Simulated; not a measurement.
Geometry optimisation: input, command and trajectory.

```yaml
crystal:
  lattice:
    - [4.2266350725, 0.0, 0.0]
    - [0.0, 4.6609978564, 0.0]
    - [0.0, 0.0, 2.7873091248]
  atoms:
    - { symbol: Fe, position: [0.2504321689, 0.6562011624, 0.0], spin: 1.73 }
    - { symbol: Fe, position: [0.7495678311, 0.3437988376, 0.0], spin: 1.73 }
    - { symbol: Fe, position: [0.2495678311, 0.1562011624, 0.5], spin: 1.73 }
    - { symbol: Fe, position: [0.7504321689, 0.8437988376, 0.5], spin: 1.73 }
    - { symbol: C, position: [0.0, 0.0, 0.0], spin: -0.12 }
    - { symbol: C, position: [0.5, 0.5, 0.5], spin: -0.12 }
basis:
  ecutwfc: 420
kpoints:
  mp_grid: { grid: [8, 8, 12] }
hamiltonian:
  xc: pbe
scf:
  occupations: { method: gaussian, width: 0.1 }
output:
  forces: true
  stress: true
  eigenvalues: true
  populations: true
magnetization:
  spin_polarized: true
relax:
  adjacent_minimum: "off"
  f_tol: 0.01
  max_steps: 30
  cell: { stress_tol: 0.1, fix: [volume] }
```

```bash
dft run input.yaml --threads 2 --pin off --max-ram 5120MiB --backend cpu --events-out ev --progress --plain --runs-dir out
```

Computed with DFT PBE, scalar-relativistic, plane waves, PAW.

The volume is held at 0.97 times that of the relaxed cell.

Of 4 frames 3 are shown, positions in Å and forces in eV/Å; the SCF threshold varies from step to step. Steps run on the plane waves of an earlier cell, with a Pulay correction in the pressure. The basis is chosen afresh for the last frame, the zero of the energies, and at times for earlier ones too; energy and pressure step there, also at an unchanged geometry.

```xyz
6
Lattice="4.2266 0.0000 0.0000 0.0000 4.6610 0.0000 0.0000 0.0000 2.7873" Properties=species:S:1:pos:R:3:forces:R:3 pbc="T T T" step=1 free_energy_over_end_meV_per_atom=0.73 pressure_GPa=8.14
Fe    1.0585    3.0586    0.0000   -0.1297   -0.0060    0.0000
Fe    3.1681    1.6024    0.0000    0.1297    0.0060    0.0000
Fe    1.0548    0.7281    1.3937    0.1297   -0.0060    0.0000
Fe    3.1718    3.9329    1.3937   -0.1297    0.0060    0.0000
C     0.0000    0.0000    0.0000    0.0000    0.0000    0.0000
C     2.1133    2.3305    1.3937    0.0000    0.0000    0.0000
6
Lattice="4.2305 0.0000 0.0000 0.0000 4.6565 0.0000 0.0000 0.0000 2.7874" Properties=species:S:1:pos:R:3:forces:R:3 pbc="T T T" step=2 free_energy_over_end_meV_per_atom=0.37 pressure_GPa=7.89
Fe    1.0556    3.0526    0.0000   -0.0899   -0.0071    0.0000
Fe    3.1750    1.6038    0.0000    0.0899    0.0071    0.0000
Fe    1.0597    0.7244    1.3937    0.0899   -0.0071    0.0000
Fe    3.1708    3.9321    1.3937   -0.0899    0.0071    0.0000
C     0.0000    0.0000    0.0000    0.0000    0.0000    0.0000
C     2.1153    2.3282    1.3937    0.0000    0.0000    0.0000
6
Lattice="4.2373 0.0000 0.0000 0.0000 4.6426 0.0000 0.0000 0.0000 2.7913" Properties=species:S:1:pos:R:3:forces:R:3 pbc="T T T" step=4 free_energy_over_end_meV_per_atom=0.00 pressure_GPa=7.28
Fe    1.0479    3.0351    0.0000    0.0040    0.0005    0.0000
Fe    3.1894    1.6075    0.0000   -0.0040   -0.0005    0.0000
Fe    1.0708    0.7138    1.3957   -0.0040    0.0005    0.0000
Fe    3.1666    3.9288    1.3957    0.0040   -0.0005    0.0000
C     0.0000    0.0000    0.0000    0.0000    0.0000    0.0000
C     2.1187    2.3213    1.3957    0.0000    0.0000    0.0000
```

Time: 110 s on 2 threads of Arm Neoverse V2, with other jobs on the host, peak memory 0.92 GiB.

Only parallel moments were tried here.